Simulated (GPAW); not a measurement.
Input of a GPAW 26.7.0 run:

run.py

```python
from ase import Atoms
from ase.eos import EquationOfState
from ase.io import Trajectory
from ase.units import GPa
from gpaw import GPAW, PW

atoms = Atoms(['Cu'],
              cell=[[0.0, 1.8075, 1.8075],
                    [1.8075, 0.0, 1.8075],
                    [1.8075, 1.8075, 0.0]],
              scaled_positions=[[0.0, 0.0, 0.0]],
              pbc=True)

traj = Trajectory('eos.traj', 'w')
volumes, energies = [], []
for x in [0.94, 0.96, 0.98, 1.0, 1.02, 1.04, 1.06]:
    a = atoms.copy()
    a.set_cell(atoms.cell * x**(1 / 3), scale_atoms=True)
    calc = GPAW(mode=PW(600),
                xc={'name': 'BEEF-vdW', 'backend': 'libvdwxc'},
                kpts={'size': (13, 13, 13), 'gamma': True},
                occupations={'name': 'fermi-dirac', 'width': 0.05},
                nbands=14,
                convergence={'density': 1e-05, 'energy': 1e-05},
                maxiter=150,
                txt=f'eos-{x:.2f}.txt')
    a.calc = calc
    energies.append(a.get_potential_energy(force_consistent=True))
    volumes.append(a.get_volume())
    calc.write(f'eos-{x:.2f}.gpw')
    traj.write(a)
    print(f'{x:.2f} {volumes[-1]:10.4f} A^3 {energies[-1]:14.6f} eV', flush=True)

v0, e0, B = EquationOfState(volumes, energies, eos='birchmurnaghan').fit()
print(f'V0 = {v0:.4f} A^3, E0 = {e0:.6f} eV, B0 = {B / GPa:.2f} GPa')
```

Potentials or basis: GPAW PAW data sets (gpaw-data 1.2.1), pw.

Command:

```console
$ OMP_NUM_THREADS=1 python run.py
```

(1) Estimate the equilibrium volume.

(2) Estimate the bulk modulus.

Results:

(1) 12.69 Å³/atom (rough: see the caveat).

(2) 111 GPa (rough).

Caveat: with this Cu data set, volumes or pressures lay over 1.5 % or 2 GPa off other programs in two to four cells of ten; the minimum lies near or beyond the end of the volumes run; the PAW data sets were made with another functional, which shifts forces and pressure a little.

The BEEF-vdW equation of state behind this took 66 s (wall time) on one thread of Arm Neoverse V1. The host was shared with other jobs, which can slow a run.
